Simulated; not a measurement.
Runs of the program on TaS2. The structure is trigonal, space group R3m (No. 160). The conventional cell has a = 3.338 Å, b = 3.338 Å, c = 18.985 Å, α = 90.00°, β = 90.00°, γ = 120.00°. Ta (site symmetry 3m) has 6 S at 2.47 Å as nearest neighbours. S (site symmetry 3m) has 3 Ta at 2.47 Å as nearest neighbours. Around S (site symmetry 3m) lie 3 Ta at 2.47 Å. Measurements of this composition are mostly on another form, of space group No. 194.

```tsv
task	level	cutoff (eV)	points for each segment of the path	gap on the mesh (eV)	pressure (GPa)	largest force (eV/Å)
single point	HF	420	-	none	5.1	(b)
single point	r2SCANh	500	-	none	-1.1	0.20
single point	B3LYP	420	-	none	3.5	0.07
single point	r2SCAN0	500	-	none	-2.3	0.35
band structure	HSE03	420	4	none	-1.1	0.22
band structure	HSE06	420	4	none	-1.4	(a)
single point	PBE0	420	-	none	-1.5	0.24
single point	r2SCAN50	500	-	none	-4.1	0.57
single point	PBEsol0	420	-	none	(c)	0.43
band structure	HSEsol	420	4	none	-4.1	0.42
```

Alike in all rows: potentials or basis built-in PAW; no spin polarisation; cell as given; k mesh 5 × 5 × 5; smearing fermi-dirac 0.05 eV; the mesh is coarse, so values aren't converged.

Estimate the missing entries.

(a) 0.25; (b) 0.16; (c) -4.3.

Caveats: all runs use coarse meshes; the PAW data sets come from PBE, with cores solved anew for the run's functional, which leaves a small shift of forces and pressure; the thresholds are loose for stress; spin-orbit coupling is left out, which moves the levels of the heavy elements (some runs).

A k mesh can miss the band edges, and the runs leave out spin-orbit coupling on Ta.

A gap of «none» marks a metal or a gap under the smearing width.

Cost: 10 timed runs behind this (inputs of 3 atoms) took 19 s to 8.2 min of wall time each (median 43 s), on 2 threads of various AMD EPYC, Arm Neoverse and Intel Xeon processors, plus one NVIDIA H100 GPU for 8 of the runs. For example: r2SCANh single point, 19 s on one NVIDIA H100 GPU, with 2 threads; HSE06 band structure, 8.2 min on 2 threads. Each time covers all that its run computed. The hosts were shared, so the times are rough. The program was a development build.
